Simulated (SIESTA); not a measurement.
Runs of SIESTA 5.4.2 on Cu2O (Cuprite). Symmetry: Pn-3m, No. 224, cubic system. Conventional cell: a = 4.260 Å, b = 4.260 Å, c = 4.260 Å, α = 90.00°, β = 90.00°, γ = 90.00°. Around Cu (site symmetry -3m) lie 2 O at 1.84 Å. Around O (site symmetry -43m) lie 4 Cu at 1.84 Å. 

```tsv
task	level	gap on the mesh (eV)	pressure (GPa)	V0 of scaled cells (Å³/atom)	B0 (GPa)
equation of state	PW91	-	-	13.27	112
band structure	vdW-DF	0.60	10.5	-	-
band structure	BLYP	0.60	9.1	-	-
band structure	vdW-DF-cx	(a)	-0.3	-	-
equation of state	BP86	-	-	(b)	112
```

Alike in all rows: potentials or basis PseudoDojo 0.4 standard (PBE files), DZP (energy shift 0.002 Ry); no spin polarisation; cell as given; k mesh 6 × 6 × 6; smearing fermi-dirac 0.05 eV; grid cutoff 800 Ry; energy shift 0.002 Ry.

Problem. Fill in the values left out.

Solution. (a) 0.49; (b) 13.31.

Caveats: semicore shells carry a single zeta, which can move pressures by several GPa and volumes by a few percent; the potentials were made for another functional, which shifts forces and pressure; the basis of atomic orbitals isn't converged, which shifts pressures, moduli and gaps; the run has no spin polarisation (some runs).

Runs at the PBE level aren't shown here.

Wall times with 6 atoms in the input: BLYP band structure, 1.7 min; vdW-DF-cx band structure, 2.3 min; vdW-DF band structure, 2.6 min; BP86 equation of state, 9.1 min; PW91 equation of state, 9.6 min. They ran on one thread of Arm Neoverse V1 or Arm Neoverse V2. Each time covers all that its run computed. The hosts were shared, so the times are rough.
